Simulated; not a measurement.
# Al2Ru: pressure against volume

Al2Ru, I4/mmm, a = 3.150 Å, c = 8.474 Å. The structure is a Materials Project entry; whether it is the stable form wasn't checked. The program: PBE, PAW, 420 eV, Γ-centred 18×18×18 mesh on 3 atoms, Gaussian smearing 0.10 eV; no spin polarisation. Shape and atoms are relaxed at each volume; pressure is positive in compression.

| V (Å³/atom) | P (GPa) |
| --- | --- |
| 12.331 | ? |
| 12.751 | 19.47 |
| 13.171 | 11.91 |
| 13.592 | 5.48 |
| 14.012 | 0.02 |
| 14.432 | -4.62 |
| 14.853 | -8.54 |
| 15.413 | -12.83 |

Take V0 = 14.012 Å³/atom, count pressures from its P0 = 0.02 GPa, fit the third-order Birch–Murnaghan form to the other rows, and predict the missing pressure.

With the Eulerian strain f = ½[(V0/V)^(2/3) − 1] and y = (P − P0)/[3f(1 + 2f)^(5/2)], the form is the line y = B0 + 1.5 B0 (B0′ − 4) f. Rows (f, y): 0.03244, 170.8; 0.02106, 169.7; 0.01025, 168.8; -0.00975, 166.6; -0.01906, 165.0; -0.03078, 163.1. Means f = 0.0006933, y = 167.33; Σ(Δf)² = 0.003004, ΣΔfΔy = 0.3593; the slope is their ratio. y = 167.3 + 119.6 f GPa, so B0 = 167.3 GPa and B0′ = 4 + 2 × (119.6)/(3 × 167.3) = 4.48. At V = 12.331, f = 0.04447, y = 172.62 and P = 28.52 GPa. The run gave 28.37 GPa, so the fit is 0.15 GPa too high, a small miss on the scale of the series.

Wall times with 3 atoms in the input, where recorded: PBE fixed-volume relaxation (7 runs), 45 to 60 s each on one thread (processor not recorded); PBE cell relaxation, 65 s on one thread of Arm Neoverse V2. The times give a sense of scale, and aren't a controlled comparison. Some hosts were shared with other jobs. The program was a development build.
